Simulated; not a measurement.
Runs of the program on Ac. The structure is cubic, space group Fm-3m (No. 225). The conventional cell has a = 5.311 Å, b = 5.311 Å, c = 5.311 Å, α = 90.00°, β = 90.00°, γ = 90.00°. Ac (site symmetry m-3m) has 12 Ac at 3.76 Å as nearest neighbours.

```tsv
task	level	U	cell	k mesh	cutoff (eV)	smearing	start of the occupations	double counting	hubbard projectors	basis error allowed	gap on the mesh (eV)	pressure (GPa)
elastic constants	RPBE+D3(BJ)+ATM+U	Ac f U = 4 eV	as given	7 × 7 × 7	114	methfessel-paxton 0.15 eV	auto	fll	ortho-atomic	0.002 eV/atom	none	-75.8
relaxation of cell and atoms	PBE+D4+U	Ac f U = 5 eV	relaxed	9 × 9 × 9	-	fermi-dirac 0.1 eV	auto	fll	ortho-atomic	0.001 eV/atom	none	0.0
single point	PBE	-	cell strained at random at fixed volume	9 × 9 × 9	122	fermi-dirac 0.05 eV	-	-	-	0.001 eV/atom	none	6.3
single point	PBE	-	as given	9 × 9 × 9	116	fermi-dirac 0.05 eV	-	-	-	0.001 eV/atom	none	6.2
atomic charges	revPBE+D3(BJ)+U	Ac f U = 7 eV	volume scaled by 1.04	9 × 9 × 9	104	fermi-dirac 0.15 eV	auto	fll	ortho-atomic	0.002 eV/atom	none	(a)
```

Alike in all rows: potentials or basis all-electron LAPW, scalar-relativistic; no spin polarisation.

Task: Fill in the values left out.

Result: (a) -0.4.

Caveats: spin-orbit coupling is left out, which moves the levels of the heavy elements; U is the effective U less J, on atomic orbitals that reach past the spheres (some runs); U without spin polarisation on a metal has little footing (some runs); pairwise dispersion overbinds metals, which lowers pressure and volume (some runs); the U is typed as a test and isn't derived for this compound (some runs); the cell is more than 3 GPa from zero pressure, which shifts response properties (some runs); the pressure on the cell as given is tens of GPa (some runs).

A k mesh can miss the band edges, and the runs leave out spin-orbit coupling on Ac.

A gap of «none» marks a metal or a gap under the smearing width.

Timing: 5 timed runs behind this took 0.89 to 12 s of wall time each (median 5.8 s), on 2 threads of AMD EPYC 9R45 (Zen 5) or Arm Neoverse V1. Among them: PBE single point (2 runs), 0.89 to 5.8 s each; PBE+D4+U cell relaxation, 7.7 s. Launch command: `dft run input.yaml --threads 2 --pin off --max-ram 5120MiB --backend cpu --events-out ev --progress --plain --runs-dir out`. Each time covers all that its run computed. The hosts were shared with other jobs. The program was a development build.
